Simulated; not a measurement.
Crystal: SbPd.

```
CELL_PARAMETERS angstrom
4.07530 0.00000 0.00000
-2.03765 3.52931 0.00000
0.00000 0.00000 5.59100
ATOMIC_POSITIONS crystal
Sb 0.66667 0.33333 0.75000
Sb 0.33333 0.66667 0.25000
Pd 0.00000 0.00000 0.50000
Pd 0.00000 0.00000 0.00000
```

| Quantity | Value |
| --- | --- |
| Program | unnamed code |
| Task | relaxation of cell and atoms |
| Functional | r2SCAN |
| Potentials or basis | built-in PAW |
| Cutoff | 500 eV (not typed: the program's choice for these potentials) |
| k mesh | 8 × 8 × 5 |
| Occupations | fermi-dirac, width 0.05 eV |
| Spin | no spin polarisation |

At the start: volume 20.10 Å³/atom.

Task: How do energy, volume and symmetry change on relaxing?

Result: It ends after 4 steps and the volume is 20.64 Å³/atom (+2.7 %); space group P6_3/mmc (No. 194, to 0.05 Å).

The path:
```
step  energy change (eV)  largest force (eV/Å)  volume (Å³)
   1              0.0000                0.0000        80.42
   2             -0.0194                0.0000        82.70
   3             -0.0195                0.0000        82.57
   4             -0.0210                0.0000        82.57
```

Final structure:
```
Sb Pd
1.0
     4.11407    0.00000    0.00000
    -2.05704    3.56289    0.00000
     0.00000    0.00000    5.63286
Sb Pd
2 2
Direct
  0.66667 0.33333 0.75000
  0.33333 0.66667 0.25000
  0.00000 0.00000 0.50000
  0.00000 0.00000 0.00000
```

Caveat: the plane-wave basis is chosen anew once the cell has moved, so the energies of steps on either side of that aren't comparable; the PAW data sets come from PBE, with cores solved anew for the run's functional, which leaves a small shift of forces and pressure.

Time and hardware: a run of the r2SCAN cell relaxation behind this (4 atoms in its input) took 69 s of wall time on one thread of Intel Xeon at 2.3 GHz, with a peak memory of 0.67 GiB. Launch command: `dft run input.yaml --threads 1 --pin off --max-ram 3584MiB --backend cpu --events-out ev --progress --plain --runs-dir out`. The host was shared, and the program was a development build.
